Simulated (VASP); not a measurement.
**In2Au under changes of volume**

One of the cells (23.365 Å³/atom); the others are scaled copies at fixed shape and fractional positions:

```
CELL_PARAMETERS angstrom
0.00000 3.27253 3.27253
3.27253 0.00000 3.27253
3.27253 3.27253 0.00000
ATOMIC_POSITIONS crystal
Au 0.00000 0.00000 0.00000
In 0.75000 0.75000 0.75000
In 0.25000 0.25000 0.25000
```

```yaml
Program: VASP 6.6.1
Functional: PBE
Potentials_or_basis: VASP PAW PBE potentials, release 64 (Au, In_d)
Cutoff: 520 eV
k_mesh: 7 × 7 × 7
Occupations: fermi-dirac, width 0.05 eV
Spin: no spin polarisation
```

```tsv
volume (Å³/atom)	energy over the lowest point (meV/atom)	pressure (GPa)
21.532	109.86	12.0
21.990	79.01	9.7
22.448	54.25	7.7
23.365	19.61	4.5
23.823	?	?
24.281	0.00	2.0
```

Problem. What does the run at 23.823 Å³/atom give?

Solution. Energy over the lowest point 8.02 meV/atom; pressure 3.2 GPa.

Worked out: A Birch-Murnaghan fit of order 3 (a polynomial in V^(-2/3)) to the other rows has no minimum within the range. It gives 8.24 meV/atom at 23.823 Å³/atom, against the run's 8.02, and -dE/dV = 3.4 GPa, against 3.2.

Energies are extrapolated to zero smearing.

Time and hardware: 6 timed runs behind this (PBE equation of state; inputs of 3 atoms) took 39 to 45 s of wall time each (median 42 s), on one MPI rank of Intel Xeon Platinum 8488C (Sapphire Rapids). Launch command: `mpirun -np 1 vasp_std > vasp.out`. The hosts were shared with other jobs.
